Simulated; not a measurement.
TaO2: equation of state with PBEsol

The system is TaO2.

```
Ta O
1.0
     5.00715    0.00000    0.00000
     0.00000    5.00715    0.00000
     0.00000    0.00000    2.87610
Ta O
2 4
Cartesian
  2.5036 2.5036 0.0000
  0.0000 0.0000 1.4381
  3.9320 3.9320 0.0000
  1.0752 1.0752 0.0000
  1.4284 3.5787 1.4381
  3.5787 1.4284 1.4381
```

The cell comes from a database or a generator and needn't be the stable form of this composition.

```json
{
  "Program": "unnamed code",
  "Task": "equation of state",
  "Functional": "PBEsol",
  "Potentials or basis": "built-in PAW",
  "Cutoff": "420 eV",
  "Density cutoff": "1680 eV",
  "k mesh": "6 × 6 × 9",
  "Occupations": "fermi-dirac, width 0.05 eV",
  "Spin": "no spin polarisation"
}
```

```yaml
Equilibrium_volume: 11.63 Å³/atom
Bulk_modulus_at_fixed_shape_and_positions: 278 GPa
Pressure_derivative_of_the_bulk_modulus: 4.5
```

Energy against volume, from the lowest point:
```tsv
volume (Å³/atom)	energy (meV/atom)
11.297	8.17
11.537	0.00
11.778	0.86
12.018	9.80
12.258	25.88
12.499	48.39
12.739	76.64
```

All runs of the series together: 22 s on 2 threads of Arm Neoverse V2 (shared host).

Caveat: the cell was scaled at fixed shape and fractional positions, which overstates the stiffness of a crystal with free parameters, most of all of layers and chains. Spin-orbit coupling is left out, which matters for the levels of Ta.
